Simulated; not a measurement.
# SrPd5: pressure against volume

SrPd5, P6/mmm, a = 5.414 Å, c = 4.385 Å. The structure is a COD entry; whether it is the stable form wasn't checked. The program: r2SCAN, PAW, 500 eV, Γ-centred 12×12×8 mesh on 6 atoms, Gaussian smearing 0.10 eV; no spin polarisation. Shape and atoms are relaxed at each volume; pressure is positive in compression.

```tsv
V (Å³/atom)	P (GPa)
16.885	14.41
17.441	8.70
17.998	?
18.555	0.02
19.111	-3.24
19.668	-5.93
```

**Question.** Take V0 = 18.555 Å³/atom, count pressures from its P0 = 0.02 GPa, fit the third-order Birch–Murnaghan form to the other rows, and predict the missing pressure.

**Answer.** With the Eulerian strain f = ½[(V0/V)^(2/3) − 1] and y = (P − P0)/[3f(1 + 2f)^(5/2)], the form is the line y = B0 + 1.5 B0 (B0′ − 4) f. Rows (f, y): 0.03245, 126.3; 0.02107, 123.9; -0.00975, 117.1; -0.01905, 114.7. Means f = 0.006180, y = 120.50; Σ(Δf)² = 0.001802, ΣΔfΔy = 0.4035; the slope is their ratio. y = 119.1 + 223.9 f GPa, so B0 = 119.1 GPa and B0′ = 4 + 2 × (223.9)/(3 × 119.1) = 5.25. At V = 17.998, f = 0.01026, y = 121.40 and P = 3.95 GPa. The run gave 3.96 GPa, so the fit is 0.01 GPa too low, a small miss on the scale of the series.

Wall-clock times with 6 atoms in the input, where recorded: r2SCAN fixed-volume relaxation (5 runs), 2.5 to 3.7 min each; r2SCAN cell relaxation, 3.5 min. They ran on one thread of Arm Neoverse V1 or Intel Xeon Platinum 8488C (Sapphire Rapids). The times give a sense of scale, and aren't a controlled comparison. The hosts were shared, and the program was a development build.
